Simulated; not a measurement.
## YbP under compression and expansion

```cif
data_structure
_symmetry_space_group_name_H-M 'P 1'
_symmetry_Int_Tables_number 1
_cell_length_a 4.1014
_cell_length_b 4.1014
_cell_length_c 4.1014
_cell_angle_alpha 60.000
_cell_angle_beta 60.000
_cell_angle_gamma 60.000
_cell_volume 48.78
loop_
_atom_site_label
_atom_site_type_symbol
_atom_site_fract_x
_atom_site_fract_y
_atom_site_fract_z
_atom_site_occupancy
Yb1 Yb 0.50000 0.50000 0.50000 1
P1 P 0.00000 0.00000 0.00000 1
```

The runs use the primitive cell with vectors (0.000, 2.900, 2.900), (2.900, 0.000, 2.900), (2.900, 2.900, 0.000) Å, to which the k mesh refers.

The cell is the one relaxed in the Materials Project (mp-2390), not relaxed further here; entries there can be hypothetical.

Semilocal functionals without a Hubbard term describe localised f shells poorly; where the shell is localised, the real material differs.

No spin–orbit coupling, which matters for the heavy atoms here.

Methods: DFT, PBEsol, all-electron LAPW, scalar-relativistic; DFT, PBEsol, PAW with the program's default frozen-core files, scalar-relativistic.

For LAPW: a Γ-centred 12×12×12 k mesh, Fermi–Dirac smearing of 0.03 eV, basis error target 0.5 meV/atom, no spin polarisation. PAW takes a cutoff of 420 eV at this cell (files made with PBE, cores remade for this functional). The runs share mesh, smearing and spin set-up. Plane-wave (PAW) pressures include the program's estimate of the Pulay term.

The cell above is scaled evenly, with fractional coordinates and shape held.

| V/V(cell) | V (Å³/atom) | P, LAPW (GPa) | P, PAW (GPa) |
| --- | --- | --- | --- |
| 0.9500 | 23.172 | ? | ? |
| 0.9750 | 23.782 | -7.16 | -7.17 |
| 1.0000 | 24.392 | -8.17 | -8.18 |
| 1.0250 | 25.002 | -9.03 | -9.05 |
| 1.0500 | 25.612 | -9.77 | -9.79 |

(1) Fill in the row V/V(cell) = 0.9500.

Results:

(1) P, LAPW (GPa) = -5.98, P, PAW (GPa) = -5.99.

Cost: 10 timed runs behind this (inputs of 2 atoms) needed 5.2 to 41 s of wall time each (median 22 s), on one thread (processor not recorded). The program was a development build.
